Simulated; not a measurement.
Runs of the program on VO2. It takes space group C2/m (No. 12, monoclinic). Conventional cell: a = 5.024 Å, b = 3.067 Å, c = 5.048 Å, α = 90.00°, β = 107.92°, γ = 90.00°. V (site symmetry 2/m) has 6 O at 1.89 to 2.02 Å as nearest neighbours. O (site symmetry m) is surrounded by 3 V at 1.89 to 2.02 Å. The cell comes from a database or a generator and needn't be the stable form of this composition.

```csv
task,level,cell,smearing,points for each segment of the path,gap on the mesh (eV),pressure (GPa),moment (μB),largest force (eV/Å)
single point,PBE,as given,gaussian 0.024 eV,-,none,-7.3,1.00,0.51
single point,PBE,as given,gaussian 0.02 eV,-,none,-7.3,1.00,0.51
relaxation of cell and atoms,PBEsol+D3(BJ),relaxed,fermi-dirac 0.05 eV,-,-,0.0,1.00,-
band structure,revPBE,as given,fermi-dirac 0.05 eV,14,none,-4.2,1.00,(a)
band structure,PBEsol,as given,fermi-dirac 0.05 eV,14,none,-13.1,1.00,0.80
```

Alike in all rows: potentials or basis built-in PAW; spin collinear, ferromagnetic start; k mesh 10 × 10 × 6; cutoff (eV) 420.

Task: Fill in the values left out.

Result: (a) 0.37.

Caveats: semilocal functionals often make such compounds metallic where correlation or magnetic order opens a gap, which also shifts bond lengths (some runs); the PAW data sets come from PBE, with cores solved anew for the run's functional, which leaves a small shift of forces and pressure (some runs); the plane-wave basis is chosen anew once the cell has moved, so the energies of steps on either side of that aren't comparable (some runs).

A gap of «none» marks a metal or a gap under the smearing width.

Wall-clock times with 3 atoms in the input: PBE single point (2 runs), 23 to 24 s each; revPBE band structure, 26 s; PBEsol band structure, 28 s; PBEsol+D3(BJ) cell relaxation, 2.2 min. They ran on 2 threads of Intel Xeon at 2.5 GHz (Skylake/Cascade Lake). Launch command: `dft run input.yaml --threads 2 --pin off --max-ram 5632MiB --backend cpu --events-out ev --progress --plain --runs-dir out`. This isn't a like-for-like benchmark. The hosts were shared with other jobs. The program was a development build.
